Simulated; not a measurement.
## ZnO (P6_3mc), work and stress of cleavage

Computed with an electronic-structure code, DFT PBE, scalar-relativistic, plane waves, PAW. Cutoff 420 eV, Γ-centred 9×9×3 k-points, Gaussian smearing of 0.05 eV. No spin polarisation. Energies are free energies at this smearing, counted from the undisturbed cell; pressure is positive in compression.

Reference structure (relaxed at this level):

```xyz
8
Lattice="-1.6397 -2.8401 0.0000 1.6397 -2.8401 0.0000 0.0000 0.0000 10.5863" Properties=species:S:1:pos:R:3 pbc="T T T"
Zn    0.0000   -3.7868    6.9361
Zn    0.0000   -3.7868    1.6430
Zn    0.0000   -1.8934    9.5827
Zn    0.0000   -1.8934    4.2896
O     0.0000   -3.7868    8.9427
O     0.0000   -3.7868    3.6496
O     0.0000   -1.8934    1.0030
O     0.0000   -1.8934    6.2962
```

The cut lies on the cell's a–b face, a (0 0 1) plane (indices in the standard cell, whose axes needn't be the Cartesian ones shown) of area 9.31 Å², between layers 2.01 Å apart. Vector c is lengthened by d along the normal with the atoms' Cartesian places fixed: one unrelaxed cut a cell. The traction is positive where the two halves pull on each other.

```
d (Å) energy (J/m²) traction (GPa)
-0.30           1.12           -97.2
-0.15           0.21           -32.0
 0.00           0.00             0.0
 0.25           0.31            20.2
 0.50           0.87            23.4
 0.75           1.44            21.4
 1.00           1.92            17.2
 1.50           2.58             9.4
 2.00           2.93             5.2
 3.00           3.24             1.7
 4.50           3.40             0.6
 6.00           3.46             0.3
```

Task: What are the work of separation and the cleavage stress, and do they fit the universal binding curve?

Result: The energy levels off near W ≈ 3.46 J/m² (the traction is down to 0.3 GPa), the energy of the two unrelaxed faces, 1.73 J/m² each on average. The largest sampled traction is 23.4 GPa at d = 0.50 Å, and a parabola through it and its two neighbours peaks at σ_max ≈ 23.4 GPa, d ≈ 0.53 Å. The curve E = W[1 − (1 + d/ℓ)exp(−d/ℓ)] peaks in traction at d = ℓ with σ_max = W/(eℓ); with 1 J/m² per Å = 10 GPa this W and σ_max give ℓ = 0.54 Å. A parabola through that curve at the same three d peaks at 0.57 Å, against 0.53 Å here, a fair fit. The cut parts unlike faces (Zn and O); in an ionic crystal that makes them polar, and the energy then depends on the thickness of the slab. The opened faces are metallic here, and spin polarisation, left out, could lower W. Real crystals break at far lower stress, because cracks concentrate it, and on the plane of lowest W, which needn't be this one.

The cut is rigid; relaxing the faces lowers these energies and usually the stresses.

The gap closes along the scan, which can put kinks into the curve.

Cost: 12 runs of about 3.8 core-minutes in all, on Arm Neoverse V2 (shared hosts).